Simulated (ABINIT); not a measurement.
Crystal: HfSeS.

```
Hf Se S
1.0
     3.70204    0.00000    0.00000
    -1.85102    3.20606    0.00000
     0.00000    0.00000    6.28316
Hf Se S
1 1 1
Direct
  0.00000 0.00000 0.98812
  0.33333 0.66667 0.24248
  0.66667 0.33333 0.76939
```

The cell comes from a database or a generator and needn't be the stable form of this composition.

Program: ABINIT 10.8.3 (patched build). Alike in all runs: task band structure; potentials or basis JTH PAW PBE v2.0; no spin polarisation; cell as given; k mesh 8 × 8 × 5; cutoff (eV) 653; smearing fermi-dirac 0.05 eV.

**Question.** Order these runs on this cell by their pressure, lowest first.
A. level PBEsol
B. level r2SCAN
C. level BLYP
D. level LDA

**Answer.** D (-3.9 GPa), A (-1.7 GPa), B (0.4 GPa), C (5.1 GPa).

Caveats: the PAW data sets were made with another functional, which shifts forces and pressure a little; this functional lacks dispersion, which binds the layers, so the pressure and a relaxed spacing across them are unreliable (some runs).

Wall-clock times with 3 atoms in the input: LDA band structure, 2 min; BLYP band structure, 2 min; PBEsol band structure, 2.1 min; r2SCAN band structure, 6.4 min. They ran on one thread of Arm Neoverse V2. Each time covers all that its run computed. The hosts were shared, so the times are rough.
